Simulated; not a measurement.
**SrMg2Sb2: a jump into a vacancy on the Mg sites**

The task, for SrMg2Sb2: estimate the barrier for vacancy migration on the Mg sites.

Program: an electronic-structure code. Level of theory: DFT PBE, scalar-relativistic, plane waves, PAW. These are calculated values, not measurements.

2 further runs of the same task are left out: 2 set aside as unsound or not needed.

## (1) The system as given

The conventional cell has a = 15.757 Å, b = 9.494 Å, c = 11.387 Å, α = 90.00°, β = 133.78°, γ = 90.00°. Around Sr (site symmetry 1) lie 6 Sb at 3.40 Å. Sr (site symmetry m) has 6 Sb at 3.40 Å as nearest neighbours. Mg (site symmetry m) is surrounded by 4 Sb at 2.89 to 2.92 Å. Around Mg (site symmetry 1) lie 4 Sb at 2.89 to 2.92 Å. Only part of the 14 independent sites is listed.

The input asks for a charge of -2 e on the cell.

As a file:

```
Sr Mg Sb
1.0
    -2.37340    4.11084   -7.87866
    -2.37340    4.11084    7.87866
     9.49358    0.00000    0.00000
Sr Mg Sb
4 7 8
Cartesian
  0.0000 0.0000 0.0000
  -2.3734 4.1108 0.0000
  4.7468 0.0000 0.0000
  2.3734 4.1108 0.0000
  0.0000 2.7406 -2.9347
  4.7468 2.7406 4.9440
  4.7468 2.7406 -2.9347
  0.0000 5.4811 -4.9440
  0.0000 5.4811 2.9347
  4.7468 5.4811 -4.9440
  4.7468 5.4811 2.9347
  0.0000 2.7406 2.0190
  -2.3734 6.8514 2.0190
  4.7468 2.7406 2.0190
  2.3734 6.8514 2.0190
  0.0000 5.4811 -2.0190
  2.3734 1.3703 -2.0190
  4.7468 5.4811 -2.0190
  7.1202 1.3703 -2.0190
```

It is built from the cell relaxed beforehand with the same method (30.75 Å³/atom).

## (2) The vacancy and the jump

The supercell lacks one Mg atom, at fractional position (0.020, 0.647, 0.167), and holds 19 atoms and a charge of -2 e on a uniform background. Atom 8 (Mg), 3.40 Å away, is to jump into the empty site. The cell is fixed.

## (3) Relaxing around the vacancy

Contents of input.yaml:

```yaml
crystal:
  lattice:
    - [-2.3733958886, 4.1108422656, -7.8786605266]
    - [-2.3733958886, 4.1108422656, 7.8786605266]
    - [9.4935835546, 0.0, 0.0]
  atoms:
    - { symbol: Sr, position: [0.0, 0.0, 0.0] }
    - { symbol: Sr, position: [0.5, 0.5, 0.0] }
    - { symbol: Sr, position: [0.0, 0.0, 0.5] }
    - { symbol: Sr, position: [0.5, 0.5, 0.5] }
    - { symbol: Mg, position: [0.5195744745, 0.1470921921, 0.1666666667] }
    - { symbol: Mg, position: [0.0195744745, 0.6470921921, 0.6666666667] }
    - { symbol: Mg, position: [0.5195744745, 0.1470921921, 0.6666666667] }
    - { symbol: Mg, position: [0.9804255255, 0.3529078079, 0.3333333333] }
    - { symbol: Mg, position: [0.4804255255, 0.8529078079, 0.3333333333] }
    - { symbol: Mg, position: [0.9804255255, 0.3529078079, 0.8333333333] }
    - { symbol: Mg, position: [0.4804255255, 0.8529078079, 0.8333333333] }
    - { symbol: Sb, position: [0.2052012007, 0.461465466, 0.1666666667] }
    - { symbol: Sb, position: [0.7052012007, 0.961465466, 0.1666666667] }
    - { symbol: Sb, position: [0.2052012007, 0.461465466, 0.6666666667] }
    - { symbol: Sb, position: [0.7052012007, 0.961465466, 0.6666666667] }
    - { symbol: Sb, position: [0.7947987993, 0.538534534, 0.3333333333] }
    - { symbol: Sb, position: [0.2947987993, 0.038534534, 0.3333333333] }
    - { symbol: Sb, position: [0.7947987993, 0.538534534, 0.8333333333] }
    - { symbol: Sb, position: [0.2947987993, 0.038534534, 0.8333333333] }
total_charge: -2
basis:
  ecutwfc: 420
kpoints:
  mp_grid: { grid: [4, 4, 4] }
hamiltonian:
  xc: pbe
scf:
  occupations: { method: gaussian, width: 0.05 }
output:
  forces: true
  stress: true
  eigenvalues: true
  write_density: true
  write_potential: true
  elf: true
  volumetric_format: npy
relax:
  adjacent_minimum: "off"
  f_tol: 0.02
  max_steps: 50
```

Run with:

```
> dft run input.yaml --threads 4 --pin off --max-ram 9216MiB --backend cpu --events-out ev --progress --plain --runs-dir out
```

The log of the run (excerpt; [...] marks lines left out):

```text
Warning: output.stress: scf.convergence.dr2_threshold = 1e-7 eV (the SCF's general default) is looser than the 1.9e-9 eV advised for a printed stress (1e-10 eV for each atom of the cell: 19). What an SCF threshold leaves in a stress goes as its square root, and in the free energy as the [...]
Warning: RAYON_NUM_THREADS=4 ignored (pool sized by the plan → 4); use --threads N
[...]
Pseudopotentials: kind: paw
Pseudopotential: Sr, paw, valence charge 10, recommended cutoff 420 eV (normal), Sr.paw
Pseudopotential: Mg, paw, valence charge 10, recommended cutoff 420 eV (normal), Mg.paw
Pseudopotential: Sb, paw, valence charge 15, recommended cutoff 420 eV (normal), Sb.paw
Functional definition: PBE
[...]
Crystal: 19 atoms, lattice volume = 614.955 Å³
[...]
    - { symbol: Mg, position: [0.45660804442298236, 0.8379541653737137, 0.3250109386414567] }
    - { symbol: Mg, position: [0.9852575443359561, 0.36584324261575896, 0.8511007869517151] }
    - { symbol: Mg, position: [0.4799819242848106, 0.8514951219842131, 0.8314770462690237] }
    - { symbol: Sb, position: [0.21780810820201385, 0.4475326735929918, 0.16534078179500558] }
    - { symbol: Sb, position: [0.7024468988041961, 0.9667932538893915, 0.1692401526935873] }
    - { symbol: Sb, position: [0.20079111262425722, 0.45967130823838886, 0.6655980782170077] }
    - { symbol: Sb, position: [0.7059267699786189, 0.9648069655927505, 0.6655980782170077] }
    - { symbol: Sb, position: [0.7997981509061131, 0.5433076169225218, 0.33148144675069674] }
    - { symbol: Sb, position: [0.2881738298281752, 0.031683295844583986, 0.33148144675069674] }
    - { symbol: Sb, position: [0.797366386329884, 0.5414154002181074, 0.8387817865479914] }
    - { symbol: Sb, position: [0.29624174530746417, 0.03583279268860859, 0.8320745379960728] }
```

Run time: 2.2 min. Hardware: 4 threads of an x86-64 CPU, shared host; peak memory 2.8 GiB.

Step by step:

| step | E - E(step 1) (eV/cell) | largest force component (eV/Å) |
| --- | --- | --- |
| 1 | 0.0000 | 0.4306 |
| 2 | -0.3004 | 0.1546 |
| 3 | -0.3269 | 0.0375 |
| 4 | -0.3279 | 0.0121 |

Step 1 is the start.

Axes a, b and c in the maps are those of this run's conventional cell (a, b, c = 15.757, 9.494, 11.387 Å).

Density in a lattice plane of the grid's cell (edges 15.76 and 11.39 Å, at 0.003 of the third edge), which holds Sr and Mg and Sb.

Ten even steps from '0' (0.01 e/Å³) to '9' (22.95 e/Å³):
```
000000000000000000000000
000000000000000000000000
000000000000000000000000
020002100000020002100000
910035000000910035000000
000000000000000000000000
000000000000000000000000
000000000000000000000000
500000052001400000052001
000000220004000000220004
000000000000000000000000
000000000000000000000000
010000000000010000000000
000000000000010000000000
```
Columns run along the first of these edges and rows up along the second, over one cell in 24 and 14 even steps from the bottom left corner. Atoms in the plane (fractional): Sr at (0.01, 0.00), Sr at (0.51, 0.00), Mg at (0.01, 0.66), Mg at (0.51, 0.66), Mg at (0.97, 0.33), Sb at (0.20, 0.67), Sb at (0.70, 0.67), Sb at (0.79, 0.33), Sb at (0.29, 0.33).

ELF in the same plane.

Ten even steps from '0' (0.01) to '9' (0.85):
```
910000011079910000011079
012112566132012112566132
210166457201210166457201
141740057111141740057111
336500471012336500471012
047436712521047436712521
368884158886368884158886
004411753474004411753474
401027400553401027400554
110165005724110175005724
210175477001200175477001
024157631121024157631121
999011000000999011000000
092000000019092000000019
```
Columns run along the first of these edges and rows up along the second, over one cell in 24 and 14 even steps from the bottom left corner. Atoms in the plane (fractional): Sr at (0.01, 0.00), Sr at (0.51, 0.00), Mg at (0.01, 0.66), Mg at (0.51, 0.66), Mg at (0.97, 0.33), Sb at (0.20, 0.67), Sb at (0.70, 0.67), Sb at (0.79, 0.33), Sb at (0.29, 0.33).

Both are smooth fields of the valence electrons: close to the nuclei they are not physical.

The highest ELF values outside the cores: 0.80 on the Mg–Sb line, 1.4 Å from Mg; 0.78 between the atoms, 1.5 Å from Mg; 0.77 on the Sb–Mg line, 1.4 Å from Sb.

## (4) The atom set half-way, relaxed in that symmetry

Changes to input.yaml since step 3:

```diff
@@ -13,3 +13,3 @@
     - { symbol: Mg, position: [0.5195744745, 0.1470921921, 0.6666666667] }
-    - { symbol: Mg, position: [0.9804255255, 0.3529078079, 0.3333333333] }
+    - { symbol: Mg, position: [1.0, 0.5, 0.25] }
     - { symbol: Mg, position: [0.4804255255, 0.8529078079, 0.3333333333] }
@@ -45,2 +45,3 @@
   f_tol: 0.02
-  max_steps: 50
+  max_steps: 60
+  escape_saddle: false
```

Run with:

```
> dft run input.yaml --threads 4 --pin off --max-ram 9216MiB --backend cpu --events-out ev --progress --plain --runs-dir out
```

The log of the run:

```text
Warning: output.stress: scf.convergence.dr2_threshold = 1e-7 eV (the SCF's general default) is looser than the 1.9e-9 eV advised for a printed stress (1e-10 eV for each atom of the cell: 19). What an SCF threshold leaves in a stress goes as its square root, and in the free energy as the threshold itself, and one threshold admits the most on a small cell: of the crystals measured, under no hybrid functional and no lock of the moments, on runs that ended without the residual-converged pass, on stresses that held no estimate of that error, the worst erred by over 100 MPa in a component at 1e-7 eV an atom and by under 5 at 1e-10. Every solve of this run answers to scf.convergence.dr2_threshold, and the tensor of one is reported: a single SCF on the reported geometry and on this run's grids (its basis.xc_grid and basis.ecutrho_ratio typed), with scf.convergence.dr2_threshold at 1.9e-9 eV or tighter, prints it and tightens no other solve. Else set scf.convergence.dr2_threshold to 1.9e-9 eV or tighter. The threshold is an SCF's pass mark: one that does not reach it within its budget of iterations ends unconverged, or closes short of it on a stop that the run arms, and scf.convergence.dr2_threshold's page says what that costs each kind of run
Warning: RAYON_NUM_THREADS=4 ignored (pool sized by the plan → 4); use --threads N
Engine: dft, x86_64-unknown-linux-gnu
Pseudopotentials: kind: paw
Pseudopotential: Sr, paw, valence charge 10, recommended cutoff 420 eV (normal), Sr.paw
Pseudopotential: Mg, paw, valence charge 10, recommended cutoff 420 eV (normal), Mg.paw
Pseudopotential: Sb, paw, valence charge 15, recommended cutoff 420 eV (normal), Sb.paw
Functional definition: PBE
  parameter kappa = 0.804
  parameter beta = 0.06672455060314922
  exchange = pbe_x(kappa = kappa, mu = beta*pi^2/3)
  correlation = pbe_c(beta = beta)
Crystal: 19 atoms, lattice volume = 614.955 Å³
Basis set: ecut = 420 eV, 11995 PW (Γ), exchange–correlation on 128×128×128 points (8 copies of the dense FFT grid, shifted against one another)
Bands: 140, of which v1, the nominal top of the filled ones, is band 116 counted from 1 (115 counted from 0)
Symmetry: 2 space group operations
Space group: P-1 (ITA 2), of the structure as read, at distance tolerance 8.5e-5 Å
k-points: 36 of 64
Non-local potential: Sr, projectors of the file, l = 0: 3, l = 1: 2, l = 2: 2
Non-local potential: Mg, projectors of the file, l = 0: 3, l = 1: 2, l = 2: 1
Non-local potential: Sb, projectors of the file, l = 0: 2, l = 1: 2, l = 2: 2, l = 3: 2
PAW form: soft (Blöchl's): semilocal exchange-correlation on the pseudo side does not see the compensation charge
PAW one-centre angular grid: Sr, 110 points (default); XC on 64 Gauss nodes
PAW one-centre angular grid: Mg, 110 points (default); XC on 64 Gauss nodes
PAW one-centre angular grid: Sb, 590 points (default); XC on 64 Gauss nodes
Initial density: superposition of atomic densities (neutral atoms scaled as one to the charged cell's electrons: chi_scale 0, normalization atom), corrected by the library's trained network
Initial wavefunctions: pseudopotential atomic-orbital guess
Functional: x = pbe(κ = 0.804, μ = 0.2195149727645171), c = pbe(β = 0.06672455060314922)
SCF iter   1: F=—  HF=-79519.259827 eV  |F-HF|=—  |Δ(HF+E_count)|=         —  Δρ=1.95e-2  dr2=2.63e0  ethr=1.77e-3  ⟨swp⟩=9.6  Hψ=26242  notcnv=0  defer=74
preconditioner: auto → Resta (q_TF=auto, 2.319 Å⁻¹)  ε∞=4.4  [insulator: Δε(μ)=0.603 eV  Ē_g=6.506 eV  σ=0.050 eV  W_gap=1.00  n_scr=124 (ndim 8)  ℏωp=12.0 eV  f_vac=0.025  D(μ)=0.00/eV (n_scr^D=0)  ε∞_Penn≈4.4]
SCF iter   2: F=—  HF=-79518.282182 eV  |F-HF|=—  |Δ(HF+E_count)|=   9.78e-1  Δρ=7.76e-3  dr2=5.24e-1  ethr=1.13e-3  ⟨swp⟩=2.9  Hψ=9181  notcnv=0  defer=633
SCF iter   3: F=—  HF=-79518.058544 eV  |F-HF|=—  |Δ(HF+E_count)|=   2.24e-1  Δρ=1.72e-3  dr2=3.62e-2  ethr=2.26e-4  ⟨swp⟩=3.9  Hψ=8813  notcnv=0  defer=633
SCF iter   4: F=—  HF=-79518.045965 eV  |F-HF|=—  |Δ(HF+E_count)|=   1.26e-2  Δρ=4.38e-4  dr2=1.85e-3  ethr=1.56e-5  ⟨swp⟩=2.9  Hψ=8700  notcnv=0  defer=633
SCF iter   5: F=—  HF=-79518.046316 eV  |F-HF|=—  |Δ(HF+E_count)|=   3.51e-4  Δρ=1.42e-4  dr2=3.67e-4  ethr=7.98e-7  ⟨swp⟩=3.0  Hψ=8316  notcnv=0  defer=633
SCF iter   6: F=—  HF=-79518.046402 eV  |F-HF|=—  |Δ(HF+E_count)|=   8.59e-5  Δρ=5.30e-5  dr2=2.87e-5  ethr=1.58e-7  ⟨swp⟩=2.1  Hψ=7304  notcnv=0  defer=633
SCF iter   7: F=-79518.046433 eV  HF=-79518.046431 eV  |F-HF|=2.20e-6  |Δ(HF+E_count)|=   2.91e-5  Δρ=2.13e-5  dr2=3.69e-6  ethr=4.31e-9  ⟨swp⟩=21.5  Hψ=58613  notcnv=0
SCF 1 converged in 7 iterations: F = -79518.046433 eV  dr2 = 3.69e-6
relax step   1: F+E_penalty+E_count = -79518.04643341 eV  Δ(F+E_penalty+E_count) = +0.000e0 eV  max|allowed force component| = 2.927e0 eV/Å  Δτ_max = 0.0000 Å  (7 SCF iters, dr2 threshold 1.00e-5 eV, accepted)
[... 10 lines left out ...]
relax step   2: F+E_penalty+E_count = -79518.97749169 eV  Δ(F+E_penalty+E_count) = -9.311e-1 eV  max|allowed force component| = 7.946e-1 eV/Å  Δτ_max = 0.1925 Å  (5 SCF iters, dr2 threshold 1.00e-4 eV, accepted)
[... 7 lines left out ...]
relax step   3: F+E_penalty+E_count = -79519.18338125 eV  Δ(F+E_penalty+E_count) = -2.059e-1 eV  max|allowed force component| = 7.210e-2 eV/Å  Δτ_max = 0.1402 Å  (5 SCF iters, dr2 threshold 3.95e-5 eV, accepted)
[... 8 lines left out ...]
relax step   4: F+E_penalty+E_count = -79519.19027930 eV  Δ(F+E_penalty+E_count) = -6.898e-3 eV  max|allowed force component| = 2.947e-2 eV/Å  Δτ_max = 0.0202 Å  (6 SCF iters, accepted)
[... 7 lines left out ...]
relax step   5: F+E_penalty+E_count = -79519.19095145 eV  Δ(F+E_penalty+E_count) = -6.722e-4 eV  max|allowed force component| = 1.041e-2 eV/Å  Δτ_max = 0.0063 Å  (5 SCF iters, accepted)
SCF converged after 5 iterations
Free energy (F): -79519.190951 eV
Harris-Foulkes:  -79519.190951 eV  (|F-HF|=3.84e-9)
Internal energy: -79519.190951 eV  (E = F + TS)
E sigma→0 (E₀):  -79519.190951 eV
Fermi energy:    6.970073 eV
--- Per-component energies (eV) ---
  E_band       = -4528.048039
  E_kinetic    = 3185.885205
  E_local      = -29638.019481  (includes V_loc(G=0)·N_el)
  E_nonlocal   = 4385.502996
  E_hartree    = 11790.506606
  E_xc         = -2017.842463
  E_vxc        = -1699.225578  (∫ρ·V_xc dr)
  E_paw        = -49443.944719  (= ΣΔE_a)
  E_vpaw       = -4343.204453  (= ΣTr[D̂ρ^β])
  E_aug_tail   = -0.000039  (compensation charges beyond the density's cutoff)
  E_ewald      = -17781.279056
  E_smearing   = -0.000000  (= −TS)
  E_closure    = -0.000000  (closes the sum)
  E_deformation_potential = -24.177377  (in the stress; not in F)
  Σ components = -79519.190951   (vs F -79519.190951, Δ=0.00e0)
--- Forces (eV/Å), atoms counted from 1 ---
  atom   1  Sr    -0.00384345     0.00103829    -0.01041387
  atom   2  Sr    -0.00241455    -0.00017268     0.00194755
  atom   3  Sr     0.00384345    -0.00103829     0.01041387
  atom   4  Sr     0.00241455     0.00017268    -0.00194755
  atom   5  Mg     0.00583338    -0.00248008     0.00573599
  atom   6  Mg     0.00402187    -0.00212240     0.00211811
  atom   7  Mg    -0.00346862     0.00116660    -0.00376541
  atom   8  Mg     0.00000000     0.00000000     0.00000000
  atom   9  Mg    -0.00583338     0.00248008    -0.00573599
  atom  10  Mg    -0.00402187     0.00212240    -0.00211811
  atom  11  Mg     0.00346862    -0.00116660     0.00376541
  atom  12  Sb     0.00287517    -0.00107600     0.00707453
  atom  13  Sb     0.00493949    -0.00125283     0.00085400
  atom  14  Sb     0.00285921    -0.00093469    -0.00133698
  atom  15  Sb    -0.00143784     0.00293350     0.00087275
  atom  16  Sb    -0.00287517     0.00107600    -0.00707453
  atom  17  Sb    -0.00493949     0.00125283    -0.00085400
  atom  18  Sb    -0.00285921     0.00093469     0.00133698
  atom  19  Sb     0.00143784    -0.00293350    -0.00087275
  max |Σ_I F_I| component: 1.73e-18 eV/Å
--- Stress (GPa, compression-positive) ---
       -1.341506      -0.029226       0.529559
       -0.029226      -1.491299      -0.333139
        0.529560      -0.333140      -1.474593
  P = ⅓ Tr σ = -1.4358 GPa (-14.358 kbar)
--- Band table (eV; the first three rows and the last of 36) ---
  k-point 0: bands = ["-70.1252", "-69.6601", "-69.6600", "-69.6535", "-69.6534", "-69.5936", "-69.5935", "-36.9207", "-36.9078", "-36.8109", "-36.4189", "-36.4181", "-36.4128", "-36.4125", "-36.4119", "-36.4103", "-36.4067", "-36.4067", "-36.4064", "-36.4039", "-36.3993", "-36.3991", "-36.3528", "-36.3526", "-36.3442", "-36.3423", "-36.3414", "-36.3405", "-29.1231", "-29.1219", "-29.0073", "-29.0058", "-21.4678", "-21.4674", "-21.4657", "-21.4656", "-21.4599", "-21.4599", "-21.4523", "-21.4521", "-21.4513", "-21.4512", "-21.4378", "-21.4366", "-21.4138", "-21.4123", "-21.3919", "-21.3917", "-21.3907", "-21.3906", "-21.3710", "-21.3706", "-21.2846", "-21.2840", "-21.2818", "-21.2816", "-21.2581", "-21.2580", "-21.2537", "-21.2531", "-21.2529", "-21.2527", "-21.2499", "-21.2498", "-21.2453", "-21.2452", "-21.2283", "-21.2283", "-21.2233", "-21.2230", "-21.2170", "-21.2169", "-11.1855", "-11.1748", "-11.1640", "-11.1610", "-11.1523", "-11.1305", "-11.0844", "-11.0514", "-11.0429", "-11.0418", "-11.0339", "-11.0249", "-2.9037", "-2.1628", "-2.1584", "-1.9992", "-1.9735", "-1.8975", "-1.8178", "-1.7332", "2.6105", "2.6601", "2.6772", "2.7189", "2.8926", "3.3920", "3.5257", "4.3562", "4.6181", "4.7152", "4.7946", "4.9192", "4.9962", "5.1028", "5.3615", "5.4713", "5.5055", "5.5663", "5.5884", "5.7626", "6.0210", "6.3112", "6.4674", "6.5687", "7.3716", "7.7314", "7.8063", "7.8541", "7.9215", "8.3210", "8.3292", "8.6126", "8.7619", "8.9549", "8.9773", "9.0518", "9.1511", "9.1889", "9.3730", "9.4306", "9.7554", "9.7957", "10.0096", "10.1670", "10.3049", "10.4813", "10.5739", "10.6264"]
[... 3 lines left out ...]
--- Relaxed structure (5 steps of the walk, 5 accepted, 0 SCFs on fresh bases) ---
  F+E_penalty+E_count = -79519.19095145 eV   max|allowed force component| = 1.041e-2 eV/Å
  atoms:
    - { symbol: Sr, position: [-0.0009246194263126143, -0.009394609640200401, 0.004549827178339541] }
    - { symbol: Sr, position: [0.5088178826147403, 0.5128335322733277, -0.008670081609101599] }
    - { symbol: Sr, position: [0.0009246194263126143, 0.009394609640200401, 0.49545017282166054] }
    - { symbol: Sr, position: [0.4911821173852596, 0.487166467726672, 0.5086700816091015] }
    - { symbol: Mg, position: [0.5232223143807535, 0.15753083058170667, 0.1787199660993028] }
    - { symbol: Mg, position: [0.00614549779428003, 0.6387714369521276, 0.6578990796620063] }
    - { symbol: Mg, position: [0.521944514149734, 0.14871081099852868, 0.6631351789466556] }
    - { symbol: Mg, position: [0.9999999999999998, 0.49999999999999994, 0.24999999999999994] }
    - { symbol: Mg, position: [0.4767776856192464, 0.8424691694182932, 0.32128003390069715] }
    - { symbol: Mg, position: [0.9938545022057196, 0.3612285630478721, 0.8421009203379934] }
    - { symbol: Mg, position: [0.4780554858502659, 0.8512891890014711, 0.8368648210533443] }
    - { symbol: Sb, position: [0.23175935882167115, 0.446832133107758, 0.16043197566908313] }
    - { symbol: Sb, position: [0.7136801385513083, 0.9820839102356962, 0.16925642318642814] }
    - { symbol: Sb, position: [0.19694387549364029, 0.4642582862561629, 0.6571341875715095] }
    - { symbol: Sb, position: [0.7059015513026753, 0.960824767841974, 0.6667587868657834] }
    - { symbol: Sb, position: [0.7682406411783286, 0.5531678668922416, 0.33956802433091665] }
    - { symbol: Sb, position: [0.2863198614486917, 0.017916089764303672, 0.3307435768135718] }
    - { symbol: Sb, position: [0.8030561245063594, 0.535741713743837, 0.8428658124284905] }
    - { symbol: Sb, position: [0.2940984486973246, 0.03917523215802585, 0.8332412131342166] }
```

It took 2.6 min on 4 threads of an x86-64 CPU, shared host; peak memory 3.3 GiB.

The steps of the relaxation:

```csv
step,energy from step 1 (eV/cell),largest force component (eV/Å)
1,0.0000,2.9269
2,-0.9311,0.7946
3,-1.1369,0.0721
4,-1.1438,0.0295
5,-1.1445,0.0104
```

Step 1 is the start.

Density in a lattice plane of the grid's cell (edges 9.20 and 9.49 Å, at 0.000 of the third edge), which holds Sr and Mg.

Ten even steps from '0' (0.03 e/Å³) to '9' (31.44 e/Å³):
```
000000000000000000000000
000000000100000000000000
000000004810000000000000
000000002200000000000000
000000000000000000000000
000000000000000220000000
000000000000001840000000
000000000000000100000000
000000000000000000000000
000000000000000000000000
000000000000000000000000
000000000000000000000000
000000000000000000000000
000000000000210000000000
000000000003930000000000
000000000001200000000000
000000000000000000000000
000000000000000000000000
000000000000000000000000
000000000000000000000000
```
Columns run along the first of these edges and rows up along the second, over one cell in 24 and 20 even steps from the bottom left corner. Atoms in the plane (fractional): Sr at (0.99, 0.00), Sr at (0.01, 0.50), Mg at (0.64, 0.66), Mg at (0.50, 0.25), Mg at (0.36, 0.84).

ELF in the same plane.

Values, 12 rows by 12 columns:
```
0.85 0.12 0.11 0.26 0.10 0.18 0.36 0.67 0.64 0.55 0.07 0.79
0.04 0.12 0.27 0.06 0.33 0.41 0.34 0.62 0.65 0.40 0.09 0.04
0.12 0.20 0.29 0.12 0.05 0.13 0.32 0.13 0.05 0.12 0.29 0.20
0.04 0.04 0.09 0.40 0.65 0.62 0.34 0.41 0.33 0.06 0.27 0.12
0.85 0.79 0.07 0.55 0.64 0.67 0.36 0.18 0.10 0.26 0.11 0.12
0.00 0.84 0.08 0.48 0.60 0.52 0.25 0.38 0.59 0.45 0.07 0.84
0.85 0.45 0.05 0.13 0.17 0.13 0.27 0.63 0.63 0.46 0.06 0.75
0.04 0.09 0.20 0.08 0.06 0.06 0.12 0.07 0.58 0.21 0.06 0.04
0.11 0.23 0.23 0.09 0.20 0.16 0.18 0.16 0.20 0.09 0.23 0.23
0.04 0.04 0.06 0.21 0.58 0.07 0.12 0.06 0.06 0.08 0.20 0.09
0.85 0.75 0.06 0.46 0.63 0.63 0.27 0.13 0.17 0.13 0.05 0.45
0.00 0.84 0.07 0.45 0.59 0.38 0.25 0.52 0.60 0.48 0.08 0.84
```
Columns run along the first of these edges and rows up along the second, over one cell in 12 and 12 even steps from the bottom left corner. Atoms in the plane (fractional): Sr at (0.99, 0.00), Sr at (0.01, 0.50), Mg at (0.64, 0.66), Mg at (0.50, 0.25), Mg at (0.36, 0.84).

Both are smooth fields of the valence electrons: close to the nuclei they are not physical.

Outside the cores ELF peaks at 0.78 between the atoms, 1.4 Å from Mg; 0.77 on the Mg–Sb line, 1.4 Å from Mg.

(Continued in part 2 of 4.)
